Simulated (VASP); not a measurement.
HCl, 2 atoms in the cell. Symmetry: I4/mmm, No. 139, tetragonal system. The conventional cell has a = 4.206 Å, b = 4.206 Å, c = 4.639 Å, α = 90.00°, β = 90.00°, γ = 90.00°. H (site symmetry 4/mmm) has 2 Cl at 2.32 Å as nearest neighbours. Cl (site symmetry 4/mmm) has 2 H at 2.32 Å as nearest neighbours. 

| Property | Result |
| --- | --- |
| Program | VASP 6.6.1 |
| Task | single point |
| Functional | PBE |
| Dispersion | D3(BJ) |
| Potentials or basis | VASP PAW PBE potentials, release 64 (H, Cl) |
| Cutoff | 520 eV |
| k mesh | 16 × 16 × 16 |
| Occupations | gaussian, width 0.15 eV |
| Spin | no spin polarisation |
| Dipole correction | no |
| Further INCAR settings | ALGO = Fast; EDIFF = 1e-06; NBANDS = 11 |

Potentials or basis: VASP PAW PBE potentials, release 64 (H, Cl).

The run is started by

```console
$ cat potpaw_PBE.64/H/POTCAR potpaw_PBE.64/Cl/POTCAR > POTCAR
$ mpirun -np 1 vasp_std > vasp.out
```

Hardware: 1 thread of Intel(R) Xeon(R) Platinum 8559C (Emerald Rapids), with other jobs on the host.

Q: Estimate the wall time of this run.

A: It took 2 min on 1 thread of Intel(R) Xeon(R) Platinum 8559C (Emerald Rapids) (shared host), peak memory 0.26 GiB. Counts: scf iterations 13, k points 349.
